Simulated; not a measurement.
# Lu on a Ga site in GaP, calculated

Computed with a plane-wave PAW code (scalar-relativistic, PAW set soft_2): PBE, no spin polarisation, 420 eV cutoff, k-mesh 2×2×2 shifted by half a step.

The relaxed host crystal (Kohn–Sham gap 1.58 eV):

```
Ga P
1.0
     0.00000    2.75256    2.75256
     2.75256    0.00000    2.75256
     2.75256    2.75256    0.00000
Ga P
1 1
Direct
  0.00000 0.00000 0.00000
  0.25000 0.25000 0.25000
```

Supercell of 32 atoms, rows of the matrix [[3,-1,-1],[-1,3,-1],[-1,-1,3]] times the cell vectors; Lu on a Ga site at (0.000, 0.000, 0.000) in fractions of the cell above. Atoms are relaxed at the host's cell.

Distances from the Lu atom (Å), by shell of the perfect crystal:

| shell | perfect crystal | relaxed, charge 0 |
| --- | --- | --- |
| 4 P | 2.38 | 2.60 |

```json
{"charge": "0", "gap of the cell on the mesh (eV)": "2.14", "carriers": "none in the bands"}
```

On this mesh the host's own supercell has a gap of 2.30 eV.

Formation energy of the neutral defect: -0.25 eV, taking atoms from and to the elements' standard states (no corrections for gases), so it belongs to those chemical potentials alone.

A negative value doesn't mean that the atoms enter by themselves: with the elements as reservoirs, compounds of them would form first.

Caveats: semilocal functionals make gaps too small, which shifts levels too; small supercell, so energies and levels can be off by tenths of an eV; the atoms kept the symmetry of the start, so a distorted state could lie lower.

Lutetium behaves here as an isovalent substituent: it supplies the three valence electrons that gallium would, so the neutral cell keeps a gap and has no carriers in the bands. The main response is structural. The four P neighbours move out from 2.38 to 2.60 Å because Lu³⁺ is much larger than Ga³⁺. The resulting bonds are still shorter than those in rocksalt LuP, as expected from the lower coordination and the resistance of the surrounding lattice.

The negative formation energy suggests that strong, rather ionic bonding between electropositive Lu and P outweighs the cost of this strain and of replacing Ga–P bonds. The gap narrows from 2.30 to 2.14 eV on the same mesh, probably through local strain and changed cation orbital character near the band edges, but this alone doesn't establish a localised level in the host gap. Whether Lu can act as an isoelectronic trap, binding an electron or a hole, remains open, since only the neutral state was computed.

Run times: 4 of the runs behind this (inputs of 2 to 32 atoms) needed 0.79 to 19 s of wall time each, on 8 threads of Arm Neoverse V2. For example: PBE cell relaxation (2 atoms), 1.2 s; PBE single point (32 atoms), 3.7 s; PBE relaxation (32 atoms), 19 s. Launch command: `dft run input.yaml --threads 8 --pin off --max-ram 16384MiB --backend cpu --events-out ev --progress --plain --runs-dir out`. Each time covers all that its run computed. The machines were shared, and the program was a development build.
